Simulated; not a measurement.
# Straining VPt2

Level of theory: DFT PBEsol, scalar-relativistic, plane waves, PAW. Settings: 420 eV cutoff, 14×10×4 k-mesh, Gaussian smearing of 0.10 eV, no spin polarisation.

The relaxed crystal:

```xyz
6
Lattice="2.7074 0.0000 0.0000 0.0000 3.7844 0.0000 0.0000 0.0000 8.3002" Properties=species:S:1:pos:R:3 pbc="T T T"
V     0.0000    0.0000    0.0000
V     1.3537    1.8922    4.1501
Pt    1.3537    1.8922    6.9657
Pt    0.0000    0.0000    5.4847
Pt    0.0000    0.0000    2.8156
Pt    1.3537    1.8922    1.3345
```

Deformation: biaxial strain in the a-b plane, with the length and tilt of c and the atoms relaxed, all within the symmetry that the strain leaves. Energies are extrapolated to zero smearing. Stress is positive in compression, on the Cartesian axes of the cell above. On this cell's mesh the reference holds a stress of up to 0.12 GPa.

Spin–orbit coupling is left out, which can shift energies with elements as heavy as these.

Strains computed: -6.0, -4.0, -2.0, +2.0, +4.0, +6.0 %.

(1) At which strain does the energy stand 17.7 meV/atom over the relaxed crystal with σxx = -11.29, σyy = -7.74, σzz = 0.00 GPa?

Answers

(1) +2.0 %.

Wall-clock times with 6 atoms in the input, where recorded: PBEsol single point, 34 s on one thread of Arm Neoverse V1; PBEsol cell relaxation (6 runs), 6.3 to 7.9 min each on one thread of Arm Neoverse N1. This isn't a like-for-like benchmark. The hosts were shared, so the times are rough. The program was a development build.
